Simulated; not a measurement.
Lattice energy of solid SF6

These are results of an electronic-structure code, DFT PBE+D3(BJ), scalar-relativistic, plane waves, PAW, not measurements.

Plane waves to 420 eV, a k mesh through Γ of 6×6×6 on the computed 7-atom cell and Gaussian smearing (0.02 eV); no spin polarisation.

The relaxed primitive cell holds 1 SF6 (symmetry kept; residual pressure 0.01 GPa). Each molecule is also computed alone in a box with 9 Å or more between images, first as cut from the crystal, then relaxed.

```
S F
1.0
    -2.97882    2.97882    2.97882
     2.97882   -2.97882    2.97882
     2.97882    2.97882   -2.97882
S F
1 6
Direct
  0.00000 0.00000 0.00000
  0.73246 0.73246 0.00000
  0.26754 0.26754 0.00000
  0.00000 0.26754 0.26754
  0.00000 0.73246 0.73246
  0.73246 0.00000 0.73246
  0.26754 0.00000 0.26754
```

Question: What is the lattice energy?

Answer: -0.235 eV (-22.7 kJ/mol) a molecule against the relaxed free molecules, without zero-point or thermal terms. Free molecules keep the site symmetry that they have in the crystal, and one conformer stands for all of a formula. The molecules are strained by 0.000 eV each in the crystal, which takes 105.7 Å³ a molecule. The gap on the mesh is 5.96 eV in the crystal and 6.63 eV between the free molecule's highest filled and lowest empty level.

Cost: 3 runs of about 0.59 core-minutes in all, on Arm Neoverse V2 (shared hosts).